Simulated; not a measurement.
Space group Pm-3m (No. 221). a = 3.656 Å, b = 3.656 Å, c = 3.656 Å, α = 90.00°, β = 90.00°, γ = 90.00°
```
atom site symmetry x y z
  Ga    1a m-3m  0.0000  0.0000  0.0000
  Fe    3c    4/mm.m  0.0000  0.5000  0.5000
```

Equation of state of this GaFe3 structure (not necessarily the ground state), with shape and atoms relaxed at each volume where symmetry leaves them free. It has no gap at any of these volumes. All numbers below come from DFT PBE, scalar-relativistic, plane waves, PAW.

Settings: cutoff 420 eV, Γ-centred mesh 12×12×12 on the computed 4-atom cell, Gaussian smearing of 0.10 eV; collinear spin.

```
V (Å³/atom) E − E(largest V) (meV/atom) P (GPa)
     10.747                        60.25    28.07
     11.113                         6.28    19.25
     11.480                       -29.05    11.83
     11.846                       -48.95     5.52
     12.212                       -55.29     0.00
     12.579                       -49.71    -4.77
     12.945                       -34.03    -8.82
     13.434                         0.00   -13.28
```

Fit a third-order Birch–Murnaghan equation to E(V).

V0 = 12.22 Å³/atom, B0 = 170 GPa, B0' = 3.9.

Only parallel moments were tried here.

Wall times with 4 atoms in the input, where recorded: PBE single point (7 runs), 23 to 34 s each on one thread of Arm Neoverse V2; PBE cell relaxation, 2.3 min on one thread of Arm Neoverse V1. The times give a sense of scale, and aren't a controlled comparison. The hosts were shared with other jobs. The program was a development build.
